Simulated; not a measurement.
Crystal: BaO.

```
Ba O
1.0
     3.81863    0.00000    0.00000
    -1.90932    3.30703    0.00000
     0.00000    0.00000    6.65420
Ba O
2 2
Direct
  0.66667 0.33333 0.75000
  0.33333 0.66667 0.25000
  0.00000 0.00000 0.00000
  0.00000 0.00000 0.50000
```

The cell comes from a database or a generator and needn't be the stable form of this composition.

Base run:

| Item | Value |
| --- | --- |
| Program | unnamed code |
| Functional | r2SCAN |
| Potentials or basis | built-in PAW |
| Cutoff | 500 eV (not typed: the program's choice for these potentials) |
| k mesh | 8 × 8 × 4 |
| Occupations | fermi-dirac, width 0.05 eV |
| Spin | no spin polarisation |

Its results: band gap on the k mesh 2.88 eV, indirect (least direct gap 2.93 eV); pressure -1.6 GPa.

The run is repeated on the same cell with these changes: functional from r2SCAN to LDA; cutoff from 500 eV (not typed: the program's choice for these potentials) to 420 eV (not typed: the program's choice for these potentials). What comes out?

Band gap on the k mesh 2.40 eV, indirect (least direct gap 2.44 eV); pressure -6.2 GPa.

r2SCAN gives the wider gap, since meta-GGAs in the generalised Kohn-Sham scheme recover part of the derivative discontinuity.

Caveats: spin-orbit coupling is left out, which moves the levels of the heavy elements; the PAW data sets come from PBE, with cores solved anew for the run's functional, which leaves a small shift of forces and pressure.

Wall-clock times with 4 atoms in the input: LDA band structure, 10 s; r2SCAN band structure, 13 s. They ran on one thread of Intel Xeon at 2.3 GHz. Launch command: `dft run input.yaml --threads 1 --pin off --max-ram 3584MiB --backend cpu --events-out ev --progress --plain --runs-dir out`. Each time covers all that its run computed. The hosts were shared, and the program was a development build.
